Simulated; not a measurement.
## Structure relaxation of RbH3O2

The calculation used DFT PBE, scalar-relativistic, plane waves, PAW. Cutoff 420 eV, Γ-centred k mesh, Gaussian smearing, no spin polarisation in the final step.

This is the end of a relaxation of cell and atoms.

```yaml
crystal:
  lattice:
    - [2.11454, -5.75681, 0.00000]
    - [2.11454, 5.75681, 0.00000]
    - [0.00000, 0.00000, 6.08645]
  atoms:
    - { symbol: Rb, position: [0.15233, 0.84767, 0.28162] }
    - { symbol: Rb, position: [0.84767, 0.15233, 0.78162] }
    - { symbol: H, position: [0.51259, 0.48741, 0.00144] }
    - { symbol: H, position: [0.48741, 0.51259, 0.50144] }
    - { symbol: H, position: [0.08320, 0.30274, 0.30143] }
    - { symbol: H, position: [0.91680, 0.69726, 0.80143] }
    - { symbol: H, position: [0.30274, 0.08320, 0.80143] }
    - { symbol: H, position: [0.69726, 0.91680, 0.30143] }
    - { symbol: O, position: [0.16196, 0.83804, 0.77351] }
    - { symbol: O, position: [0.53106, 0.46894, 0.84468] }
    - { symbol: O, position: [0.83804, 0.16196, 0.27351] }
    - { symbol: O, position: [0.46894, 0.53106, 0.34468] }
```

Energies over the elements count from the elements' standard structures at the same level (H₂, O₂ as molecules), with no empirical corrections.

(1) What space group does it have?

(2) What is its formation energy per atom?

(3) Is it a metal?

## Answers

(1) Cmc2_1 (No. 36). Conventional cell: a = 4.229 Å, b = 11.514 Å, c = 6.086 Å. Rb is coordinated by 6 O at 3.00–3.09 Å and 12 H at 3.03–3.30 Å (next O at 3.62 Å); around H on Wyckoff site a (2 atoms of the primitive cell) lie 1 O at 0.98 Å; H on Wyckoff site b (4 atoms of the primitive cell) has 1 O at 1.03 Å; O on Wyckoff site a (2 atoms of the primitive cell) has 2 H at 1.03 Å.

(2) -1.222 eV/atom.

(3) No, the gap on the 6×6×4 mesh is 4.15 eV.

The final run used a 6×6×4 mesh on its 12-atom cell and 0.02 eV smearing.

Cost: 3 runs of about 6.1 core-minutes in all, on Arm Neoverse V2 (shared hosts).